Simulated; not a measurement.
How far is PAW off for NbRu?

```
CELL_PARAMETERS angstrom
3.05347 0.00000 0.00000
0.00000 3.05347 0.00000
0.00000 0.00000 3.42502
ATOMIC_POSITIONS crystal
Nb 0.00000 0.00000 0.00000
Ru 0.50000 0.50000 0.50000
```

Atoms are numbered in the order listed.

The cell is the one relaxed in the Materials Project (mp-432), not relaxed further here; entries there can be hypothetical.

Spin polarisation is left out, and whether a magnetic state lies lower isn't shown here.

Methods: DFT, r2SCAN, PAW with the program's default frozen-core files, scalar-relativistic; DFT, r2SCAN, all-electron PAW with datasets made for the crystal, scalar-relativistic; DFT, r2SCAN, all-electron LAPW, scalar-relativistic.

For PAW: a Γ-centred 13×13×12 k mesh, Fermi–Dirac smearing of 0.03 eV, cutoff 500 eV, no spin polarisation; the PAW files were made with PBE, and the program remakes their frozen cores for this functional. The crystal-made all-electron datasets (AE datasets) take a cutoff of 260 eV at this cell. LAPW targets a basis error of 0.25 meV/atom. The runs share mesh, smearing and spin set-up. Plane-wave (PAW) pressures include the program's estimate of the Pulay term.

Stress and pressure are positive in compression.

Spin–orbit coupling is left out, which moves gradients at and beside heavy atoms by some per cent and at worst by a factor of two.

In a metal, gradients converge slowly with the k mesh: the values move by tens of per cent from one mesh to another, at times in sign, so only the comparison on one mesh counts.

Levels count from the Fermi level.

| quantity | PAW | AE datasets | LAPW |
| --- | --- | --- | --- |
| pressure (GPa) | -2.99 | -2.99 | -2.99 |
| stress xx (GPa) | -2.62 | -2.62 | -2.61 |
| stress zz (GPa) | -3.74 | -3.75 | -3.75 |
| highest filled level at A (eV) | -0.211 | -0.211 | -0.211 |
| lowest empty level at A (eV) | 0.592 | 0.591 | 0.591 |
| highest filled level at X (eV) | -0.895 | -0.896 | -0.896 |
| lowest empty level at X (eV) | 0.320 | 0.320 | 0.320 |
| highest filled level at Z (eV) | -0.782 | -0.782 | -0.782 |
| lowest empty level at Z (eV) | 0.180 | 0.180 | 0.180 |
| field gradient Vzz at Ru2 (10²¹ V/m²) | ? | ? | – |

**Question.** Give the missing entry: row "field gradient Vzz at Ru2 (10²¹ V/m²)", column "AE datasets".

**Answer.** 3.63.

**Question.** Give the missing entry: row "field gradient Vzz at Ru2 (10²¹ V/m²)", column "PAW".

**Answer.** 3.33.

Run times: 3 timed runs behind this (inputs of 2 atoms) took 37 s to 2.1 min of wall time each, on one thread of Arm Neoverse V1. Launch command: `dft run input.yaml --threads 1 --pin off --max-ram 2048MiB --backend cpu --events-out ev --progress --plain --runs-dir out`. The hosts were shared with other jobs. The program was a development build.
